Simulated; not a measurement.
Crystal: NiPS3.

```
CELL_PARAMETERS angstrom
2.90977 -5.04202 0.00000
2.90977 5.04202 0.00000
-1.92633 0.00000 6.62143
ATOMIC_POSITIONS crystal
Ni 0.66687 0.33313 0.00000
Ni 0.33313 0.66687 0.00000
S 0.92371 0.57795 0.77077
S 0.42205 0.07629 0.22923
S 0.73048 0.73048 0.22935
S 0.26952 0.26952 0.77065
S 0.57795 0.92371 0.77077
S 0.07629 0.42205 0.22923
P 0.94479 0.94479 0.83512
P 0.05521 0.05521 0.16488
```

The cell is a database's computed one.

A run of the program on this cell left the log below. Logs are shortened: lines on timing, memory, paths and dates and some standing lists are left out, and cuts for length are marked.

```text
Warning: RAYON_NUM_THREADS=4 ignored (pool sized by the plan → 4); use --threads N
Engine: dft, aarch64-unknown-linux-gnu
Pseudopotentials: kind: paw
Pseudopotential: Ni, paw, valence charge 18, recommended cutoff 420 eV (normal), Ni.paw
Pseudopotential: S, paw, valence charge 6, recommended cutoff 420 eV (normal), S.paw
Pseudopotential: P, paw, valence charge 5, recommended cutoff 420 eV (normal), P.paw
Functional definition: PBEsol
  exchange = pbesol_x
  correlation = pbesol_c
Crystal: 10 atoms, lattice volume = 194.288 Å³
Basis set: ecut = 420 eV, 3777 PW (Γ), exchange–correlation on 80×80×96 points (8 copies of the dense FFT grid, shifted against one another)
Bands: 52, of which v1, the nominal top of the filled ones, is band 41 counted from 1 (40 counted from 0)
Symmetry: 2 space group operations
Space group: C2 (ITA 5), of the structure as read, at distance tolerance 5.8e-5 Å
Magnetic group: BNS 12.61 (UNI 68), of the structure as read, at distance tolerance 5.8e-5 Å
k-points: 47 of 144 (time reversal used)
Non-local potential: Ni, projectors of the file, l = 0: 3, l = 1: 2, l = 2: 3, l = 3: 1
[... 49 lines left out ...]
  E_hartree    = 5916.505374
  E_xc         = -864.041292
  E_vxc        = -859.369484  (∫ρ·V_xc dr)
  E_paw        = -7809.753208  (= ΣΔE_a)
  E_vpaw       = -1103.698044  (= ΣTr[D̂ρ^β])
  E_aug_tail   = 0.001033  (compensation charges beyond the density's cutoff)
  E_ewald      = -4788.396085
  E_core_change = 0.858466  (= ΣΔE_core)
  E_smearing   = -0.000499  (= −TS)
  E_closure    = -0.000000  (closes the sum)
  Σ components = -18402.099673   (vs F -18402.099673, Δ=0.00e0)
--- Forces (eV/Å), atoms counted from 1 ---
  atom   1  Ni    -0.00000000     0.00141131     0.00000000
  atom   2  Ni     0.00000000    -0.00141160    -0.00000000
  atom   3  S      0.00331892     0.00550631     0.34519814
  atom   4  S     -0.00331892     0.00550631    -0.34519814
  atom   5  S      0.00998279    -0.00000167    -0.33975309
  atom   6  S     -0.00998279    -0.00000167     0.33975309
  atom   7  S      0.00332194    -0.00550462     0.34519816
  atom   8  S     -0.00332194    -0.00550462    -0.34519816
  atom   9  P      0.00426567    -0.00000006    -0.01529078
  atom  10  P     -0.00426567    -0.00000006     0.01529078
  max |Σ_I F_I| component: 3.74e-7 eV/Å
--- Stress (GPa, compression-positive) ---
       -3.665629      -0.000000      -0.003810
       -0.000000      -3.685227      -0.000000
       -0.003810      -0.000000      -2.791159
  P = ⅓ Tr σ = -3.3807 GPa (-33.807 kbar)
--- Band table (eV; the first three rows and the last of 94) ---
  k-point 0 ↑: bands = ["-96.9699", "-95.6130", "-57.5601", "-57.4729", "-57.4720", "-56.1957", "-56.1719", "-56.1715", "-9.8367", "-8.3930", "-6.4659", "-6.4613", "-6.2402", "-6.2381", "-4.1398", "-2.0549", "-0.3647", "0.2562", "0.3131", "0.6109", "0.6958", "1.6127", "2.9315", "3.0481", "3.0514", "3.4323", "3.7723", "3.7733", "4.2014", "4.2190", "4.5221", "4.6993", "4.7014", "4.9862", "5.1943", "5.1995", "5.5765", "5.7100", "5.7262", "6.3064", "6.3782", "7.4206", "7.4618", "8.7394", "9.2190", "9.8401", "9.9540", "10.3106", "11.0803", "11.5617", "11.6053", "11.8135"]
  k-point 1 ↑: bands = ["-96.9699", "-95.6130", "-57.5601", "-57.4729", "-57.4720", "-56.1957", "-56.1719", "-56.1715", "-9.8134", "-8.4403", "-6.4659", "-6.4613", "-6.2403", "-6.2380", "-4.1011", "-2.0772", "-0.2327", "0.2801", "0.2825", "0.6554", "0.6599", "1.6120", "2.8983", "3.0376", "3.0966", "3.4109", "3.7697", "3.7890", "4.0161", "4.2013", "4.2065", "4.6945", "4.6997", "5.1130", "5.1875", "5.1918", "5.6614", "5.7106", "5.7180", "6.3443", "6.3559", "7.4444", "7.4522", "8.8263", "9.2499", "9.9451", "9.9490", "10.2090", "11.3158", "11.3336", "11.6773", "12.3073"]
  k-point 2 ↑: bands = ["-96.9699", "-95.6130", "-57.5601", "-57.4729", "-57.4720", "-56.1957", "-56.1719", "-56.1715", "-9.7886", "-8.4885", "-6.4658", "-6.4613", "-6.2406", "-6.2379", "-4.0630", "-2.0987", "-0.0823", "0.2508", "0.3142", "0.6182", "0.6932", "1.6124", "2.9283", "3.0428", "3.0546", "3.3155", "3.6807", "3.7728", "3.7992", "4.2129", "4.2267", "4.6907", "4.6976", "5.1505", "5.1766", "5.1878", "5.7022", "5.7087", "5.7250", "6.3020", "6.4031", "7.4266", "7.4832", "8.8966", "9.2777", "9.7852", "10.0800", "10.3046", "11.0843", "11.5191", "11.6227", "12.5254"]
  k-point 46 ↓: bands = ["-96.9699", "-95.6130", "-57.5602", "-57.4730", "-57.4720", "-56.1957", "-56.1719", "-56.1715", "-9.4922", "-8.1941", "-7.2968", "-6.6795", "-6.6658", "-6.4530", "-3.2207", "-1.8223", "0.0401", "0.4917", "0.8357", "1.1127", "1.6963", "2.1127", "2.5836", "2.7618", "3.0322", "3.0756", "3.3040", "3.3835", "3.7953", "3.8138", "4.1759", "4.4873", "4.5629", "4.7750", "4.8669", "5.0881", "5.5686", "5.5825", "5.7873", "6.0895", "6.2877", "7.3382", "7.3393", "8.9706", "9.2390", "9.7398", "10.2058", "10.2494", "10.5465", "11.3922", "11.8999", "12.1989"]
```

**Question.** Write the input and the command behind it.

**Answer.** Single point with PBEsol, collinear spin, antiferromagnetic start. The files as run (others can give the same):

input.yaml
```yaml
crystal:
  lattice:
    - [2.909775, -5.042021, 0.0]
    - [2.909775, 5.042021, 0.0]
    - [-1.926332, 0.0, 6.62143]
  atoms:
    - { symbol: Ni, position: [0.666868, 0.333132, 0.0], spin: 1.0 }
    - { symbol: Ni, position: [0.333132, 0.666868, 0.0], spin: -1.0 }
    - { symbol: S, position: [0.923709, 0.577952, 0.770769] }
    - { symbol: S, position: [0.422048, 0.076291, 0.229231] }
    - { symbol: S, position: [0.730479, 0.730479, 0.229346] }
    - { symbol: S, position: [0.269521, 0.269521, 0.770654] }
    - { symbol: S, position: [0.577952, 0.923709, 0.770769] }
    - { symbol: S, position: [0.076291, 0.422048, 0.229231] }
    - { symbol: P, position: [0.944786, 0.944786, 0.835119] }
    - { symbol: P, position: [0.055214, 0.055214, 0.164881] }
hamiltonian:
  xc: pbesol
  pseudopotentials: { kind: paw }
magnetization:
  spin_polarized: true
kpoints:
  mp_grid: { grid: [6, 6, 4] }
scf:
  occupations: { method: fermi_dirac, width: 0.05 }
output:
  forces: true
  stress: true
  eigenvalues: true
```

Potentials or basis: built-in PAW.
The run is started by
```bash
$ dft run input.yaml --threads 4 --pin off --max-ram 11264MiB --backend cpu --events-out ev --progress --plain --runs-dir out
```

Caveat: this functional lacks dispersion, which binds the layers, so the pressure and a relaxed spacing across them are unreliable; the PAW data sets come from PBE, with cores solved anew for the run's functional, which leaves a small shift of forces and pressure.

Time and hardware: the PBEsol single point behind this (10 atoms in its input) took 43 s on 4 threads of Arm Neoverse V2, with a peak memory of 0.96 GiB. The host was shared, and the program was a development build.
